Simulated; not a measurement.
The calculation used an electronic-structure code, DFT PBE, scalar-relativistic, plane waves, PAW. All cells share a 420 eV cutoff and Γ-centred k meshes spaced at most about 0.3 Å⁻¹ (about 0.25 or finer for metals, 2π included). Spin is collinear.

Temperature and zero-point effects are left out.

Two relaxed structures of Fe₂O₃:

A. (opposed moments near 3.3 μB on the magnetic atoms, averaged by element; signs in the order of the file + + − − 0 0 0 0 0 0)

```yaml
crystal:
  lattice:
    - [2.50416, 1.44578, 4.62088]
    - [-2.50416, 1.44578, 4.62088]
    - [0.00000, -2.89156, 4.62088]
  atoms:
    - { symbol: Fe, position: [0.64399, 0.64399, 0.64399] }
    - { symbol: Fe, position: [0.35601, 0.35601, 0.35601] }
    - { symbol: Fe, position: [0.85606, 0.85606, 0.85606] }
    - { symbol: Fe, position: [0.14394, 0.14394, 0.14394] }
    - { symbol: O, position: [0.05987, 0.44020, 0.75000] }
    - { symbol: O, position: [0.94013, 0.55980, 0.25000] }
    - { symbol: O, position: [0.75000, 0.05987, 0.44020] }
    - { symbol: O, position: [0.44020, 0.75000, 0.05987] }
    - { symbol: O, position: [0.25000, 0.94013, 0.55980] }
    - { symbol: O, position: [0.55980, 0.25000, 0.94013] }
```

B. (parallel moments up to 2.5 μB)

```yaml
crystal:
  lattice:
    - [1.39295, -4.62900, 0.00000]
    - [1.39295, 4.62900, 0.00000]
    - [0.00000, 0.00000, 6.92615]
  atoms:
    - { symbol: Fe, position: [0.00000, 0.00000, 0.00000] }
    - { symbol: Fe, position: [0.00000, 0.00000, 0.50000] }
    - { symbol: Fe, position: [0.75240, 0.24760, 0.75000] }
    - { symbol: Fe, position: [0.24760, 0.75240, 0.25000] }
    - { symbol: O, position: [0.08913, 0.91087, 0.75000] }
    - { symbol: O, position: [0.91087, 0.08913, 0.25000] }
    - { symbol: O, position: [0.36409, 0.63591, 0.94156] }
    - { symbol: O, position: [0.63591, 0.36409, 0.05844] }
    - { symbol: O, position: [0.36409, 0.63591, 0.55844] }
    - { symbol: O, position: [0.63591, 0.36409, 0.44155] }
```

Task: Which would you expect to be lower, and how large is the difference?

Result: A is lower, by 223 meV/atom. A has the corundum type, space group R-3c (No. 167), 10.0 Å³/atom and a gap of 0.58 eV on its mesh; B has space group Cmcm (No. 63), 8.9 Å³/atom and no gap. Counting O atoms around Fe (those within 1.25 times the shortest such distance or 1.15 times the sum of covalent radii; a plus sign parts nearer from farther groups; a slash parts the counts of unlike sites), A has Fe 3+3 and B has Fe 6/6+2. Their magnetic states differ too, which can make part of the margin. The lower one is the more open, so pressure narrows the difference. In A, around Fe lie 3 O at 1.92 Å and 3 O at 2.14 Å; O has 2 Fe at 1.92 Å and 2 Fe at 2.14 Å. In B, Fe on a site of symmetry 2/m is surrounded by 6 O at 1.92 Å; around Fe on a site of symmetry m2m lie 2 O at 2.06 Å, 4 O at 2.18 Å and 2 O at 2.39 Å; O on a site of symmetry m2m is surrounded by 2 Fe at 1.92 Å and 2 Fe at 2.06 Å; 1 more site not described. Origin: A, reached from a measured cell (COD); B, reached from a Materials Project cell. The two hold different spin states, and a Hubbard U can change their order.

Kohn–Sham gaps at this level usually fall short of measured ones. In such compounds of Fe a zero gap at this level may well be an artefact, since no Hubbard U is applied. Another magnetic order may lie lower.
